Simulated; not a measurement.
**CuS: the effect of target pressure**

The system is CuS.

```
Cu S
1.0
     0.00000    2.58003    2.58003
     2.58003    0.00000    2.58003
     2.58003    2.58003    0.00000
Cu S
1 1
Direct
  0.75000 0.75000 0.75000
  0.00000 0.00000 0.00000
```

Measurements of this composition are mostly on another form, of space group No. 194.

Alike in all runs:

```yaml
Program: an electronic-structure code
Task: relaxation of cell and atoms
Functional: r2SCAN
Potentials_or_basis: built-in PAW
Cutoff: "500 eV (not typed: the program's choice for these potentials)"
k_mesh: 9 × 9 × 9
Occupations: fermi-dirac, width 0.05 eV
Spin: no spin polarisation
```

Each run relaxes the cell or the atoms first.

| target pressure | relaxed volume (Å³/atom) |
| --- | --- |
| 0 GPa | 17.24 |
| 2 GPa | ? |
| 5 GPa | 16.43 |
| 10 GPa | 15.79 |
| 20 GPa | 14.82 |
| 30 GPa | 14.08 |

**Question.** What does the run with target pressure 2 GPa give?

**Answer.** Relaxed volume 16.89 Å³/atom.

Worked out: In Murnaghan's law V^(-B') rises as a straight line in P. The other rows fit best with B' = 4.1, V0 = 17.23 Å³/atom and B0 = 95 GPa, which gives 16.89 Å³/atom at 2 GPa, against the run's 16.89.

Caveats: the plane-wave basis is chosen anew once the cell has moved, so the energies of steps on either side of that aren't comparable; the run has no spin polarisation; the PAW data sets come from PBE, with cores solved anew for the run's functional, which leaves a small shift of forces and pressure; the volume moved by over 15 % (some runs).

Timing: 6 timed runs behind this (r2SCAN cell relaxation; inputs of 2 atoms) needed 13 to 26 s of wall time each (median 20 s), on 2 threads of Arm Neoverse V1. Launch command: `dft run input.yaml --threads 2 --pin off --max-ram 5632MiB --backend cpu --events-out ev --progress --plain --runs-dir out`. The hosts were shared, so the times are rough. The program was a development build.
